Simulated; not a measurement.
Runs of the program on FeSb. It takes space group P6_3/mmc (No. 194, hexagonal). The conventional cell has a = 4.060 Å, b = 4.060 Å, c = 5.130 Å, α = 90.00°, β = 90.00°, γ = 120.00°. Around Sb (site symmetry -6m2) lie 6 Fe at 2.67 Å. Fe (site symmetry -3m) has 2 Fe at 2.56 Å and 6 Sb at 2.67 Å as nearest neighbours.

```csv
task,level,cell,k mesh,atoms under strain,gap on the mesh (eV),pressure (GPa),moment (μB),relaxed volume (Å³/atom)
relaxation of cell and atoms,RPBE+D3(BJ),relaxed,8 × 8 × 5,-,none,0.0,(a),14.64
elastic constants,PBEsol,as given,6 × 6 × 4,relaxed,none,-8.9,3.07,-
relaxation of cell and atoms,RPBE+D4,relaxed,8 × 8 × 5,-,-,0.0,2.26,(b)
relaxation of cell and atoms,revPBE+D3(BJ),relaxed,8 × 8 × 5,-,-,0.0,2.24,16.60
phonons,PBEsol,as given,6 × 6 × 4,-,none,-,3.07,-
```

Alike in all rows: potentials or basis built-in PAW; spin collinear, ferromagnetic start; cutoff (eV) 420; smearing fermi-dirac 0.05 eV.

Problem. Fill in the values left out.

Solution. (a) 1.84; (b) 16.73.

Caveats: only a ferromagnetic start was run, and an antiferromagnetic order may lie lower in energy; the PAW data sets come from PBE, with cores solved anew for the run's functional, which leaves a small shift of forces and pressure; the plane-wave basis is chosen anew once the cell has moved, so the energies of steps on either side of that aren't comparable (some runs); the volume moved by over 15 % (some runs); the volume moved by -20 % from the deposited cell, more than functionals usually miss (some runs); pairwise dispersion overbinds metals, which lowers pressure and volume (some runs); the cell is more than 3 GPa from zero pressure, which shifts response properties (some runs).

A k mesh can miss the band edges, and the runs leave out spin-orbit coupling on Sb.

A gap of «none» marks a metal or a gap under the smearing width.

Wall time of the runs: PBEsol phonon run, 46 s; PBEsol elastic-constant run (4 atoms), 48 s; RPBE+D3(BJ) cell relaxation (4 atoms), 62 s; revPBE+D3(BJ) cell relaxation (4 atoms), 65 s; RPBE+D4 cell relaxation (4 atoms), 67 s. They ran on 2 threads of Intel Xeon Platinum 8259CL (Skylake/Cascade Lake) or Intel Xeon Platinum 8488C (Sapphire Rapids). The times give a sense of scale, and aren't a controlled comparison. The hosts were shared, so the times are rough. The program was a development build.
